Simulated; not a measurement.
Crystal: Ta2O5.

```
Ta O
1.0
     3.40078    0.00000    0.00000
    -0.00806    3.86025    0.00000
    -0.69986   -0.10829    8.18171
Ta O
2 5
Direct
  0.51129 0.99623 0.53826
  0.90726 0.00856 0.98015
  0.58029 0.00034 0.77399
  0.98289 0.98619 0.43012
  0.47247 0.00858 0.10143
  0.49368 0.49348 0.54791
  0.99212 0.50661 0.95813
```

The cell comes from a database or a generator and needn't be the stable form of this composition.

Base run:

* Program: an electronic-structure code
* Functional: PBE0
* Potentials or basis: built-in PAW
* Cutoff: 420 eV
* Density cutoff: 1680 eV
* k mesh: 6 × 6 × 2
* Occupations: fixed
* Spin: no spin polarisation

Its results: band gap on the k mesh 4.77 eV, indirect (least direct gap 5.16 eV); largest force 0.692 eV/Å.

Problem. The run is repeated on the same cell with these changes: functional from PBE0 to HSE06; level from pbe0 to hse06. What comes out?

Solution. Band gap on the k mesh 4.01 eV, indirect (least direct gap 4.39 eV); largest force 0.695 eV/Å.

Caveats: spin-orbit coupling is left out, which moves the levels of the heavy elements; the PAW data sets come from PBE, with cores solved anew for the run's functional, which leaves a small shift of forces and pressure.

Not every run made on this cell is shown here.

Wall times with 7 atoms in the input: HSE06 band structure, 41 s; PBE0 band structure, 42 s. They ran on one NVIDIA H100 GPU, with 2 threads of AMD EPYC 7R13 (Zen 3). Each time covers all that its run computed. The hosts were shared, so the times are rough. The program was a development build.
